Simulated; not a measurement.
# Y

```xyz
1
Lattice="0.0000 2.5520 2.5520 2.5520 0.0000 2.5520 2.5520 2.5520 0.0000" Properties=species:S:1:pos:R:3 pbc="T T T"
Y     0.0000    0.0000    0.0000
```

Structure from Materials Project entry mp-9 (possibly hypothetical), not relaxed further.

Spin polarisation is left out, and whether a magnetic state lies lower isn't shown here.

Theory: DFT, r2SCAN, all-electron LAPW, scalar-relativistic.

The runs use a Γ-centred 12×12×12 k mesh, Fermi–Dirac smearing of 0.03 eV, basis error target 0.25 meV/atom, no spin polarisation.

```json
{
 "Band gap": "none: with an odd electron count and no spin polarisation the bands can't all be full, a metal in this set-up (spin order or a larger cell could open a gap)",
 "Density of states at the Fermi level (0.2 eV bin)": "1.73 states/eV per cell",
 "Volume per atom": "224.3 bohr³",
 "Pressure at this cell": "-0.02 GPa"
}
```

The run behind this needed 8.8 s of wall time on one thread (processor not recorded). Command: `dft run input.yaml --threads 1 --pin off --max-ram 2048MiB --backend cpu --events-out ev --progress --plain --runs-dir out`. The program was a development build.
